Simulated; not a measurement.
## What spin–orbit coupling does to the bands of ZrS

```
CELL_PARAMETERS angstrom
0.00000 2.62500 2.62500
2.62500 0.00000 2.62500
2.62500 2.62500 0.00000
ATOMIC_POSITIONS crystal
Zr 0.00000 0.00000 0.00000
S 0.50000 0.50000 0.50000
```

Atoms are numbered in the order listed.

The conventional cell has a = 5.250 Å, b = 5.250 Å, c = 5.250 Å, α = 90.00°, β = 90.00°, γ = 90.00°. Zr (atom 1) is surrounded by 6 S at 2.62 Å. S (atom 2) has 6 Zr at 2.62 Å as nearest neighbours.

The cell is COD entry 9008781, as deposited and not checked against the literature; nothing was relaxed. It differs from other determinations.

All numbers are computed: DFT, PBE, all-electron LAPW, scalar-relativistic; DFT, PBE, all-electron LAPW, Dirac equation with spin-orbit coupling.

Numerical set-up: a Γ-centred 9×9×9 k mesh, Fermi–Dirac smearing of 0.03 eV, basis error target 0.5 meV/atom, no spin polarisation.

Levels between -6 and -1 eV, each run counted from its own valence-band top where it has a gap, else its Fermi level. Scalar levels are listed once for both spins; with the coupling every spinor state is counted. Levels near the edges of the range can cross them.

Q: At Γ (0.000, 0.000, 0.000) the scalar-relativistic levels are -3.51 (×3), -1.30 (×3). What are they with spin–orbit coupling?

A: -3.60 (×2), -3.46 (×4), -1.32 (×4), -1.26 (×2).

Q: At X (0.500, 0.000, 0.500) the scalar-relativistic levels are -4.44 (×2), -3.37. What are they with spin–orbit coupling?

A: -4.51 (×2), -4.38 (×2), -3.37 (×2).

Of two timed runs behind this (inputs of 2 atoms), the shorter took 9.5 s of wall time and the longer 99 s, on one thread of Arm Neoverse V1 (where recorded). Launch command of the longer: `dft run input.yaml --threads 1 --pin off --max-ram 2048MiB --backend cpu --events-out ev --progress --plain --runs-dir out`. Some hosts were shared with other jobs. The program was a development build.
